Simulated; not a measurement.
# SiC (Moissanite 3C) (F-43m): settings compared

The runs below take SiC (Moissanite 3C) through single point, relaxation of cell and atoms, with PBE, PBEsol+D3(BJ), PBEsol+D4, RPBE+D3(BJ).

Everything below comes from runs of the program. Logs are shortened: lines on timing, memory, paths and dates and some standing lists are left out, and cuts for length are marked.

**The experiment to reproduce.**

From “Insight into the structural, elastic and electronic properties of a new orthorhombic 6O-SiC polytype”, 2020, pmc:7200658, for a bulk crystal of SiC: band gap 2.4 eV (indirect).

The runs below are set against these values where they give the same quantity.

## 1. The structure

It takes space group F-43m (No. 216, cubic). Conventional cell: a = 4.358 Å, b = 4.358 Å, c = 4.358 Å, α = 90.00°, β = 90.00°, γ = 90.00°. Around Si (site symmetry -43m) lie 4 C at 1.89 Å. C (site symmetry -43m) has 4 Si at 1.89 Å as nearest neighbours.

## 2. Single point, PBE

Contents of input.yaml:

```yaml
crystal:
  lattice:
    - [0.0, 2.179, 2.179]
    - [2.179, 0.0, 2.179]
    - [2.179, 2.179, 0.0]
  atoms:
    - { symbol: Si, position: [0.0, 0.0, 0.0] }
    - { symbol: C, position: [0.75, 0.75, 0.75] }
hamiltonian:
  xc: pbe
  pseudopotentials: { kind: paw }
kpoints:
  mp_grid: { grid: [10, 10, 10] }
scf:
  occupations: { method: gaussian, width: 0.029 }
output:
  forces: true
  stress: true
  eigenvalues: true
  write_density: true
  write_potential: true
  elf: true
  volumetric_format: npy
```

Potentials or basis: built-in PAW.

Command:

```console
> dft run input.yaml --threads 2 --pin off --max-ram 5632MiB --backend cpu --events-out ev --progress --plain --runs-dir out
```

Log:

```text
Warning: RAYON_NUM_THREADS=2 ignored (pool sized by the plan → 2); use --threads N
Engine: dft, x86_64-unknown-linux-gnu
Pseudopotentials: kind: paw
Pseudopotential: Si, paw, valence charge 4, recommended cutoff 420 eV (normal), Si.paw
Pseudopotential: C, paw, valence charge 4, recommended cutoff 420 eV (normal), C.paw
Functional definition: PBE
  parameter kappa = 0.804
  parameter beta = 0.06672455060314922
  exchange = pbe_x(kappa = kappa, mu = beta*pi^2/3)
  correlation = pbe_c(beta = beta)
Crystal: 2 atoms, lattice volume = 20.692 Å³
Basis set: ecut = 420 eV, 411 PW (Γ), exchange–correlation on 48×48×48 points (8 copies of the dense FFT grid, shifted against one another)
Bands: 8, of which v1, the nominal top of the filled ones, is band 4 counted from 1 (3 counted from 0)
Symmetry: 24 space group operations
Space group: F-43m (ITA 216), of the structure as read, at distance tolerance 2.7e-5 Å
k-points: 47 of 1000 (time reversal used)
Non-local potential: Si, projectors of the file, l = 0: 2, l = 1: 2, l = 2: 2
Non-local potential: C, projectors of the file, l = 0: 2, l = 1: 2, l = 2: 1
PAW form: soft (Blöchl's): semilocal exchange-correlation on the pseudo side does not see the compensation charge
PAW one-centre angular grid: Si, 110 points (default); XC on 64 Gauss nodes
PAW one-centre angular grid: C, 110 points (default); XC on 64 Gauss nodes
Initial density: superposition of atomic densities (neutral atoms: chi_scale 0, normalization atom), corrected by the library's trained network
Initial wavefunctions: pseudopotential atomic-orbital guess
Functional: x = pbe(κ = 0.804, μ = 0.2195149727645171), c = pbe(β = 0.06672455060314922)
SCF iter   1: F=—  HF=-887.156997 eV  |F-HF|=—  |Δ(HF+E_count)|=         —  Δρ=2.27e-3  dr2=1.09e-3  ethr=1.77e-3  ⟨swp⟩=5.8  Hψ=3084  notcnv=0
preconditioner: auto → none  [insulator: Δε(μ)=1.336 eV  Ē_g=14.040 eV  σ=0.029 eV  W_gap=1.00  n_scr=0 (ndim 8)  ℏωp=23.1 eV  f_vac=0.000  D(μ)=0.00/eV (n_scr^D=0)  ε∞_Penn≈3.7]
SCF iter   2: F=—  HF=-887.156951 eV  |F-HF|=—  |Δ(HF+E_count)|=   4.62e-5  Δρ=8.49e-4  dr2=9.40e-5  ethr=1.36e-5  ⟨swp⟩=2.3  Hψ=930  notcnv=0
SCF iter   3: F=—  HF=-887.156961 eV  |F-HF|=—  |Δ(HF+E_count)|=   9.90e-6  Δρ=3.61e-4  dr2=6.59e-6  ethr=1.17e-6  ⟨swp⟩=2.6  Hψ=556  notcnv=0
SCF iter   4: F=—  HF=-887.156988 eV  |F-HF|=—  |Δ(HF+E_count)|=   2.66e-5  Δρ=4.21e-5  dr2=3.25e-7  ethr=8.24e-8  ⟨swp⟩=2.1  Hψ=550  notcnv=0
iter 5 did not close the SCF: its close was put off for the readings that it lacked (scf_convergence_deferred on its scf_iter line)
SCF iter   5: F=-887.156988 eV  HF=-887.156988 eV  |F-HF|=1.68e-9  |Δ(HF+E_count)|=   1.40e-7  Δρ=2.96e-6  dr2=8.37e-10  ethr=4.07e-9  ⟨swp⟩=2.2  Hψ=548  notcnv=0
SCF iter   6: F=-887.156988 eV  HF=-887.156988 eV  |F-HF|=3.35e-11  |Δ(HF+E_count)|=   1.69e-9  Δρ=3.50e-7  dr2=1.26e-11  ethr=1.05e-11  ⟨swp⟩=4.5  Hψ=1690  notcnv=0
SCF 1 converged in 6 iterations: F = -887.156988 eV  dr2 = 1.26e-11
SCF converged after 6 iterations
Free energy (F): -887.156988 eV
Harris-Foulkes:  -887.156988 eV  (|F-HF|=3.35e-11)
Internal energy: -887.156988 eV  (E = F + TS)
E sigma→0 (E₀):  -887.156988 eV
Fermi energy:    10.159343 eV
--- Per-component energies (eV) ---
  E_band       = 28.694759
  E_kinetic    = 135.723464
  E_local      = -104.408724  (includes V_loc(G=0)·N_el)
  E_nonlocal   = 51.849445
  E_hartree    = 32.057427
  E_xc         = -105.503257
  E_vxc        = -109.369885  (∫ρ·V_xc dr)
  E_paw        = -612.091573  (= ΣΔE_a)
  E_vpaw       = -9.214388  (= ΣTr[D̂ρ^β])
  E_aug_tail   = 0.000011  (compensation charges beyond the density's cutoff)
  E_ewald      = -284.783780
  E_smearing   = -0.000000  (= −TS)
  E_closure    = 0.000000  (closes the sum)
  Σ components = -887.156988   (vs F -887.156988, Δ=0.00e0)
--- Forces (eV/Å), atoms counted from 1 ---
  atom   1  Si    -0.00000000     0.00000000     0.00000000
  atom   2  C      0.00000000    -0.00000000     0.00000000
  max |Σ_I F_I| component: 7.40e-17 eV/Å
--- Stress (GPa, compression-positive) ---
        3.270192      -0.000000      -0.000000
       -0.000000       3.270192       0.000000
       -0.000000       0.000000       3.270192
  P = ⅓ Tr σ = 3.2702 GPa (32.702 kbar)
--- Band table (eV; the first three rows and the last of 47) ---
  k-point 0: bands = ["-5.9243", "9.4796", "9.4796", "9.4796", "15.6933", "16.7893", "16.7893", "16.7893"]
  k-point 1: bands = ["-5.7288", "8.4712", "9.3460", "9.3460", "15.9607", "17.0320", "17.0320", "17.0581"]
  k-point 2: bands = ["-5.1514", "6.3515", "9.0392", "9.0392", "15.6774", "17.3902", "17.3902", "18.2526"]
  k-point 46: bands = ["-0.6988", "2.3441", "4.6856", "4.9084", "14.1642", "17.5362", "19.5053", "20.6798"]
```

It took 1.3 s on 2 threads of Intel Xeon at 2.70GHz, shared host; peak memory 0.3 GiB.

Results:

* Free energy: -887.1570 eV
* Pressure: 3.3 GPa
* Band gap on the k mesh: 1.36 eV, indirect (least direct gap 4.55 eV)

## 3. Single point, PBE

Edit input.yaml of step 2 so:

```diff
@@ -14,3 +14,3 @@
 scf:
-  occupations: { method: gaussian, width: 0.029 }
+  occupations: { method: gaussian, width: 0.03 }
 output:
@@ -19,5 +19 @@
   eigenvalues: true
-  write_density: true
-  write_potential: true
-  elf: true
-  volumetric_format: npy
```

Potentials or basis: built-in PAW.

Command:

```console
> dft run input.yaml --threads 2 --pin off --max-ram 5632MiB --backend cpu --events-out ev --progress --plain --runs-dir out
```

Run time: 1.1 s. Hardware: 2 threads of Intel Xeon at 2.70GHz, shared host; peak memory 0.29 GiB.

The run converged. Its results:

```yaml
Free_energy: -887.1570 eV
Pressure: 3.3 GPa
Band_gap_on_the_k_mesh: 1.36 eV, indirect (least direct gap 4.55 eV)
```

Levels at points of the mesh, in eV from the valence-band top:
| k point | band 1 | band 2 | band 3 | band 4 | band 5 | band 6 | band 7 | band 8 |
| --- | --- | --- | --- | --- | --- | --- | --- | --- |
| (0.00, 0.00, 0.00) | -15.40 | 0.00 | 0.00 | 0.00 | 6.21 | 7.31 | 7.31 | 7.31 |
| (0.00, 0.00, -0.50) | -11.84 | -8.53 | -1.05 | -1.05 | 5.43 | 7.23 | 7.23 | 10.04 |
| (0.00, -0.50, -0.50) | -10.38 | -7.80 | -3.19 | -3.19 | 1.36 | 4.33 | 14.02 | 14.02 |

## 4. Relaxation of cell and atoms, PBEsol+D3(BJ)

Edit input.yaml of step 3 so:

```diff
@@ -9,4 +9,5 @@
 hamiltonian:
-  xc: pbe
+  xc: pbesol
   pseudopotentials: { kind: paw }
+  dispersion: d3bj
 kpoints:
@@ -14,3 +15,3 @@
 scf:
-  occupations: { method: gaussian, width: 0.03 }
+  occupations: { method: fermi_dirac, width: 0.05 }
 output:
@@ -18,2 +19,5 @@
   stress: true
-  eigenvalues: true
+relax:
+  f_tol: 0.01
+  max_steps: 40
+  cell: { stress_tol: 0.05 }
```

Potentials or basis: built-in PAW.

Command:

```console
> dft run input.yaml --threads 2 --pin off --max-ram 5632MiB --backend cpu --events-out ev --progress --plain --runs-dir out
```

Log:

```text
Warning: RAYON_NUM_THREADS=2 ignored (pool sized by the plan → 2); use --threads N
[... 4 set-up lines as earlier in the session ...]
Functional definition: PBEsol
  exchange = pbesol_x
  correlation = pbesol_c
Crystal: 2 atoms, lattice volume = 20.692 Å³
Basis set: ecut = 420 eV, 411 PW (Γ), exchange–correlation on 48×48×48 points (8 copies of the dense FFT grid, shifted against one another)
Bands: 8, of which v1, the nominal top of the filled ones, is band 4 counted from 1 (3 counted from 0)
[... 2 set-up lines as earlier in the session ...]
k-points: 47 of 1000 (time reversal used)
[... 3 set-up lines as earlier in the session ...]
PAW frozen core: Si, regenerated for the run's functional, and the local potential with it (the file was generated under x = pbe(κ = 0.804, μ = 0.2195149727645171), c = pbe(β = 0.06672455060314922))
PAW frozen core: C, regenerated for the run's functional, and the local potential with it (the file was generated under x = pbe(κ = 0.804, μ = 0.2195149727645171), c = pbe(β = 0.06672455060314922))
[... 4 set-up lines as earlier in the session ...]
Functional: x = pbesol(κ = 0.804, μ = 0.12345679012345678), c = pbesol(β = 0.046)
SCF iter   1: F=—  HF=-869.194569 eV  |F-HF|=—  |Δ(HF+E_count)|=         —  Δρ=8.22e-3  dr2=1.69e-2  ethr=1.77e-3  ⟨swp⟩=5.6  Hψ=3061  notcnv=0
preconditioner: auto → none  [insulator: Δε(μ)=1.138 eV  Ē_g=13.946 eV  σ=0.050 eV  W_gap=1.00  n_scr=0 (ndim 8)  ℏωp=23.1 eV  f_vac=0.000  D(μ)=0.00/eV (n_scr^D=0)  ε∞_Penn≈3.7]
SCF iter   2: F=—  HF=-869.189947 eV  |F-HF|=—  |Δ(HF+E_count)|=   4.62e-3  Δρ=2.40e-3  dr2=9.78e-4  ethr=2.11e-4  ⟨swp⟩=2.6  Hψ=1012  notcnv=0
SCF iter   3: F=—  HF=-869.189675 eV  |F-HF|=—  |Δ(HF+E_count)|=   2.73e-4  Δρ=7.37e-4  dr2=7.18e-5  ethr=1.22e-5  ⟨swp⟩=2.7  Hψ=555  notcnv=0
[... 32 lines left out ...]
preconditioner: auto → none  [insulator: Δε(μ)=1.228 eV  Ē_g=14.144 eV  σ=0.050 eV  W_gap=1.00  n_scr=0 (ndim 8)  ℏωp=23.3 eV  f_vac=0.000  D(μ)=0.00/eV (n_scr^D=0)  ε∞_Penn≈3.7]
SCF iter   2: F=—  HF=-869.194342 eV  |F-HF|=—  |Δ(HF+E_count)|=   2.86e-7  Δρ=3.66e-5  dr2=5.06e-8  ethr=2.77e-9  ⟨swp⟩=2.0  Hψ=556  notcnv=0
SCF iter   3: F=—  HF=-869.194342 eV  |F-HF|=—  |Δ(HF+E_count)|=   5.86e-8  Δρ=9.21e-6  dr2=9.54e-9  ethr=6.32e-10  ⟨swp⟩=2.0  Hψ=565  notcnv=0
SCF iter   4: F=—  HF=-869.194342 eV  |F-HF|=—  |Δ(HF+E_count)|=  5.01e-10  Δρ=8.05e-7  dr2=3.28e-11  ethr=1.19e-10  ⟨swp⟩=2.6  Hψ=552  notcnv=0
SCF iter   5: F=-869.194342 eV  HF=-869.194342 eV  |F-HF|=2.27e-13  |Δ(HF+E_count)|=  5.47e-11  Δρ=7.19e-8  dr2=8.15e-13  ethr=1.00e-12  ⟨swp⟩=5.0  Hψ=1313  notcnv=0
SCF 4 converged in 5 iterations: F = -869.194342 eV  dr2 = 8.15e-13
relax step   4: F+E_penalty+E_count = -869.19434164 eV  Δ(F+E_penalty+E_count) = +6.197e-4 eV  max|allowed force component| = 2.498e-16 eV/Å  Δτ_max = 0.0000 Å  P = -0.009 GPa  Ω = 20.323 Å³  stress off target by 9.01e-3 GPa  SCF on the basis re-selected at this cell (its energy is not comparable with the rows above)  (5 SCF iters)
basis re-selected at this cell: Δ(F+E_penalty+E_count) = +6.197e-4 eV, ΔP = -0.057 GPa vs the last step (what re-selecting the basis moved, of the pressure what is left beyond the Pulay correction that the steps carried, after the strain that the cell walked since its last selection, with what the two solves' SCF thresholds leave and, on support functions, any second-order correction that the steps lacked; it is no measure of the basis error at this ecutwfc). This SCF's stress stands 9.01e-3 GPa from its target on what of the cell is left free (relax.cell.stress_tol is 5.00e-2 GPa) and its largest allowed force component is 2.50e-16 eV/Å (relax.f_tol is 1.00e-2 eV/Å): within both
SCF converged after 5 iterations
Free energy (F): -869.194342 eV
Harris-Foulkes:  -869.194342 eV  (|F-HF|=2.27e-13)
Internal energy: -869.194342 eV  (E = F + TS)
E sigma→0 (E₀):  -869.194342 eV
Entropy (-TS):   -0.000000 eV (-0.000 meV/atom)
Fermi energy:    10.279906 eV
--- Per-component energies (eV) ---
  E_band       = 29.518638
  E_kinetic    = 136.239159
  E_local      = -102.711292  (includes V_loc(G=0)·N_el)
  E_nonlocal   = 52.220831
  E_hartree    = 31.363589
  E_xc         = -104.941194
  E_vxc        = -109.559203  (∫ρ·V_xc dr)
  E_paw        = -594.428926  (= ΣΔE_a)
  E_vpaw       = -9.398044  (= ΣTr[D̂ρ^β])
  E_aug_tail   = 0.000015  (compensation charges beyond the density's cutoff)
  E_ewald      = -286.496615
  E_disp       = -0.492569  (pairwise vdW)
  E_core_change = 0.052661  (= ΣΔE_core)
  E_smearing   = -0.000000  (= −TS)
  E_closure    = 0.000000  (closes the sum)
  Σ components = -869.194342   (vs F -869.194342, Δ=0.00e0)
--- Forces (eV/Å), atoms counted from 1 ---
  atom   1  Si    -0.00000000     0.00000000     0.00000000
  atom   2  C      0.00000000    -0.00000000    -0.00000000
  max |Σ_I F_I| component: 2.31e-17 eV/Å
--- Stress (GPa, compression-positive) ---
       -0.009007      -0.000000      -0.000000
       -0.000000      -0.009007       0.000000
       -0.000000       0.000000      -0.009007
  P = ⅓ Tr σ = -0.0090 GPa (-0.090 kbar)
--- Relaxed structure (3 steps of the walk, 3 accepted, 1 SCFs on fresh bases) ---
  F+E_penalty+E_count = -869.19434164 eV   max|allowed force component| = 2.498e-16 eV/Å   (the final SCF, on the basis selected at the relaxed cell)
  cell:  # Å, volume = 20.3231 Å³
    - [-1.2786199195047372e-33, 2.165972733841837, 2.165972733841837]
    - [2.165972733841837, -4.58583482960603e-34, 2.165972733841837]
    - [2.165972733841837, 2.165972733841837, -7.181289958862224e-34]
  atoms:
    - { symbol: Si, position: [1.252134352707014e-34, -1.694064124250666e-34, -1.8413740480985503e-34] }
    - { symbol: C, position: [0.75, 0.75, 0.75] }
```

Wall time 3.8 s (2 threads of Intel Xeon at 2.70GHz, shared host); peak memory 0.31 GiB.

Results:

```yaml
Free_energy: -869.1943 eV
Relaxed_volume: 10.16 Å³/atom
Relaxed_cell: a = 3.063 Å, b = 3.063 Å, c = 3.063 Å, α = 60.00°, β = 60.00°, γ = 60.00°
Space_group_after_relaxing_to_0.05_Å: F-43m (No. 216)
Energy_gained_by_relaxing: 2.3 meV/atom
Ionic_steps: 4
Pressure_after_relaxing: 0.0 GPa
Band_gap_on_the_k_mesh: 1.23 eV
```

Step by step:
```
step  energy change (eV)  largest force (eV/Å)  volume (Å³)
   1              0.0000                0.0000        20.69
   2             -0.0040                0.0000        20.50
   3             -0.0053                0.0000        20.32
   4             -0.0047                0.0000        20.32
```

Final structure:
```
Si C
1.0
     0.00000    2.16597    2.16597
     2.16597    0.00000    2.16597
     2.16597    2.16597    0.00000
Si C
1 1
Direct
  0.00000 0.00000 0.00000
  0.75000 0.75000 0.75000
```

Caveat: the plane-wave basis is chosen anew once the cell has moved, so the energies of steps on either side of that aren't comparable; the PAW data sets come from PBE, with cores solved anew for the run's functional, which leaves a small shift of forces and pressure. A k mesh can miss the band edges.

(Continued in part 2 of 2.)
